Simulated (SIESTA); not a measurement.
Crystal: Al2O3 (Corundum).

```
Al O
1.0
     2.38025    1.37424    4.33187
    -2.38025    1.37424    4.33187
     0.00000   -2.74848    4.33187
Al O
4 6
Direct
  0.85216 0.85216 0.85216
  0.64784 0.64784 0.64784
  0.14784 0.14784 0.14784
  0.35216 0.35216 0.35216
  0.05668 0.75000 0.44332
  0.75000 0.44332 0.05668
  0.44332 0.05668 0.75000
  0.94332 0.25000 0.55668
  0.25000 0.55668 0.94332
  0.55668 0.94332 0.25000
```

Base run:

| Item | Value |
| --- | --- |
| Program | SIESTA 5.4.2 |
| Functional | PBE |
| Potentials or basis | PseudoDojo 0.4 standard (PBE files) |
| Basis | TZP (energy shift 0.003 Ry) |
| Grid cutoff | 800 Ry |
| Energy shift | 0.003 Ry |
| k mesh | 7 × 7 × 7 |
| Occupations | fermi-dirac, width 0.05 eV |
| Spin | no spin polarisation |

Its results: band gap on the k mesh 6.26 eV, direct; pressure 7.4 GPa; largest force 0.107 eV/Å.

The run is repeated on the same cell with these changes: basis from TZP (energy shift 0.003 Ry) to SZ (energy shift 0.01 Ry); energy shift from 0.003 Ry to 0.01 Ry. What comes out?

Band gap on the k mesh 5.62 eV, indirect (least direct gap 5.68 eV); pressure 28.6 GPa; largest force 0.684 eV/Å.

Caveats: the basis of atomic orbitals isn't converged, which shifts pressures, moduli and gaps; the basis has no polarisation orbitals (some runs); the pressure on the cell as given is tens of GPa (some runs).

Of two timed runs behind this (PBE band structure; inputs of 10 atoms), the shorter needed 38 s of wall time and the longer 20 min, on one thread of Arm Neoverse V1 or Intel Xeon Platinum 8259CL (Skylake/Cascade Lake). Launch command of the longer: `siesta Al2O3.fdf > Al2O3.out 2>&1`. The hosts were shared with other jobs.
